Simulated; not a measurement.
An input (plane waves, PAW) for InSe that has something wrong with it:

```yaml
crystal:
  lattice:
    - [2.044365166873, 1.180314779416, 9.2175415852]
    - [-2.044365166873, 1.180314779416, 9.2175415852]
    - [0.0, -2.360629558832, 9.2175415852]
  atoms:
    - { symbol: In, position: [0.0050015285, 0.0050015285, 0.0050015285] }
    - { symbol: In, position: [0.107179134, 0.107179134, 0.107179134] }
    - { symbol: Se, position: [0.6256740561, 0.6256740561, 0.6256740561] }
    - { symbol: Se, position: [0.8198452814, 0.8198452814, 0.8198452814] }
basis:
  ecutwfc: 420
  ecutrho_ratio: 4
kpoints:
  mp_grid: { grid: [10, 10, 10] }
hamiltonian:
  xc: pbe
scf:
  occupations: { method: gaussian, width: 0.05 }
  NELM: 0.3
  max_iter: 75
output:
  forces: true
  stress: true
```

Launched as:
```sh
dft run input.yaml --threads 4 --pin off --max-ram 7168MiB --backend cpu --events-out ev --progress --plain --runs-dir out
```

Problem. What is wrong with it?

Solution. A keyword of another program. Against the sound input: scf.NELM: 0.3 (the cap on iterations is only a precaution).

What the program printed:

```
Error: YAML parse error: error: line 20 column 3: unknown field `NELM`, expected one of max_iter, algorithm, n_extra_bands, self_checks, convergence, lower_state_search, omitted_lower_state_checks, lower_solution_reach, mixing, occupations, eigensolver, initial_density, exx
  --> <input>:20:3
   |
```

The input was refused before any iteration. Run time: 0.02 s on 4 threads of Arm Neoverse V2, with other jobs on the host, peak memory 0.022 GiB. The run before the change (PBE, 420 eV, 10×10×10 mesh) gave:

| run | P (GPa) | gap on the mesh (eV) | cell moment (μB) | largest force component (eV/Å) |
| --- | --- | --- | --- | --- |
| sound | 0.0 | 0.71 | – | 0.000 |

The chain of runs began from a cell from COD that may be a prediction, expanded in volume.

Of that run: Semilocal functionals underestimate band gaps, commonly by a third or more. The structure is built of weakly bound layers, and this functional has no dispersion term, so their spacing and all that hangs on it (volume, the soft elastic constants, low modes, dielectric constants) are poorly given.
